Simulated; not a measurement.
# NbAs2: how the energy converges with the cutoff

NbAs2, P1, a = 4.919 Å, b = 4.953 Å, c = 7.699 Å, α, β, γ = 116.6°, 117.0°, 40.6°. The program: PBEsol, PAW, cutoff varied, Γ-centred 10×10×4 mesh on 6 atoms, Gaussian smearing 0.10 eV; no spin polarisation. Single points at one geometry with displaced atoms, the cutoff alone changed; ΔE is the energy at zero smearing over the run at 600 eV. The runs up to 350 eV lie under the cutoff recommended for these PAW datasets.

| cutoff (eV) | ΔE (meV/atom) |
| --- | --- |
| 200 | 3873.08 |
| 250 | 575.12 |
| 300 | ? |
| 350 | 4.34 |
| 420 | 0.76 |

Task: Assume ΔE falls exponentially with the cutoff, fit y = ln ΔE against x, the cutoff in eV, to the other rows, and predict the missing value.

Result: y = 8.262, 6.355, 1.468, -0.274. Means x = 305.0, y = 3.9527; Σ(Δx)² = 29300, ΣΔxΔy = -1182; the slope is their ratio. y = 16.26 − 0.04036 x, a factor of ten per 57 eV. At 300 eV this gives ΔE = 63.56 meV/atom. The run gave 54.82, a ratio of 1.16. Between neighbouring rows the decay runs from a factor of ten per 45 eV to one per 93 eV, so one exponential is only a rough guide. The fast fall gives way to a slow tail.

9 further runs of this set didn't finish or converge.

Cost: 6 runs of about 7.5 core-minutes in all, on Intel Xeon Platinum 8375C (Ice Lake) (shared hosts).